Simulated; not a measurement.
SiP2O7, one structure, two calculations

Cell: a COD entry, its atoms then relaxed with PBE in this cell.

```cif
data_SiP2O7
_symmetry_space_group_name_H-M 'P6_3/m'
_symmetry_Int_Tables_number 176
_cell_length_a 4.7158
_cell_length_b 4.7158
_cell_length_c 11.9170
_cell_angle_alpha 90.000
_cell_angle_beta 90.000
_cell_angle_gamma 120.000
loop_
_atom_site_label
_atom_site_type_symbol
_atom_site_symmetry_multiplicity
_atom_site_Wyckoff_symbol
_atom_site_fract_x
_atom_site_fract_y
_atom_site_fract_z
Si Si 2 b 0.0000 0.0000 0.0000
P P 4 f 0.6667 0.3333 0.3808
O7 O 12 i 0.9450 0.2735 0.0868
O13 O 2 d 0.6667 0.3333 0.2500
```

One atom of each set is listed.

First run. Level of theory: DFT, PBE, plane waves and PAW, scalar-relativistic, 420 eV cutoff, Γ-centred 6×6×2 k-points, Fermi–Dirac smearing 0.02 eV.

```tsv
site	V_zz (10²¹ V/m²)	η
Si	0.23	0.00
P	4.11	0.00
O7	12.11	0.30
O13	15.91	0.00
```

Second run. The same atoms and settings, except that the functional is r2SCAN and the cutoff is 500 eV.

(1) Given the first result, estimate the second.

## Answers

(1) 

```
site   V_zz     η  change of V_zz
  Si   0.23  0.00            0.00
   P   4.30  0.00           +0.19
  O7  12.27  0.31           +0.16
 O13  16.16  0.00           +0.25
```

The largest change of V_zz is on O13, from 15.91 to 16.16. In per cent, |V_zz| changes by +5 on P, +1 to +2 on O (all sites that start above 0.5).

The database positions were far from equilibrium, so the relaxed structure may not be the compound's real one.
For the first run: At this cell the PBE pressure is 5 GPa (principal stresses up to 8 GPa in size), so with PBE the cell would grow if it were relaxed.
For the second run: The largest force is 0.5 eV/Å, so the atoms aren't at the calculated equilibrium and relaxing them would move these values.

Cost: of two timed runs behind this (inputs of 20 atoms), the shorter took 39 s of wall time and the longer 2 min, on one thread of Intel Xeon Platinum 8375C (Ice Lake). Launch command: `dft run input.yaml --threads 1 --pin off --max-ram 2560MiB --backend cpu --events-out ev --progress --plain --runs-dir out`. The hosts were shared, and the program was a development build.
